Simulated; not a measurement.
**ZnSe: stiffness from a series of strains**

```yaml
crystal:
  lattice:
    - [0.00000, 2.83380, 2.83380]
    - [2.83380, 0.00000, 2.83380]
    - [2.83380, 2.83380, 0.00000]
  atoms:
    - { symbol: Zn, position: [0.00000, 0.00000, 0.00000] }
    - { symbol: Se, position: [0.75000, 0.75000, 0.75000] }
```

Atoms are numbered in the order listed.

The cell is COD entry 9008857, as deposited and not checked against the literature; nothing was relaxed.

Method: DFT, PBE, all-electron LAPW, scalar-relativistic.

The runs use a Γ-centred 8×8×8 k mesh, Fermi–Dirac smearing of 0.03 eV, basis error target 1 meV/atom, no spin polarisation.

The strain is applied along the Cartesian axes of the cell as listed (the other components stay zero). Fractional coordinates are held (clamped ions).

σ is the change of stress from the unstrained cell, whose pressure is 2.12 GPa (positive in compression); in σ tension is positive, so slopes are stress–strain coefficients at that pressure.

Only quantities that a quadratic follows smoothly over the whole series are listed; rougher ones are left out.

| εxx = εyy | σzz (GPa) | σxx (GPa) |
| --- | --- | --- |
| -0.0300 | -3.88 | -4.92 |
| -0.0200 | -2.45 | -3.13 |
| -0.0100 | -1.16 | -1.50 |
| 0.0000 | 0.00 | 0.00 |
| 0.0100 | 1.04 | 1.37 |
| 0.0300 | 2.79 | 3.77 |

Problem. Fit the series and read off the stiffness at zero strain.

Solution. Least-squares fits y = p0 + p1 x + p2 x² to the rows give σzz (GPa): p1 = 111, p2 = -610; σxx (GPa): p1 = 145, p2 = -640. So 2 C12 = 111 GPa and C11 + C12 = 145 GPa.

Problem. One run, at εxx = εyy = 0.0200, is withheld. Predict its row.

Solution. The fits give 1.98, 2.64; the run gave 1.96, 2.63.

Run times: 7 timed runs behind this (inputs of 2 atoms) took 28 to 39 s of wall time each (median 31 s), on one thread of Arm Neoverse V2 (where recorded). Launch command of the longest: `dft run input.yaml --threads 1 --pin off --max-ram 2048MiB --backend cpu --events-out ev --progress --plain --runs-dir out`. Some hosts were shared, and the program was a development build.
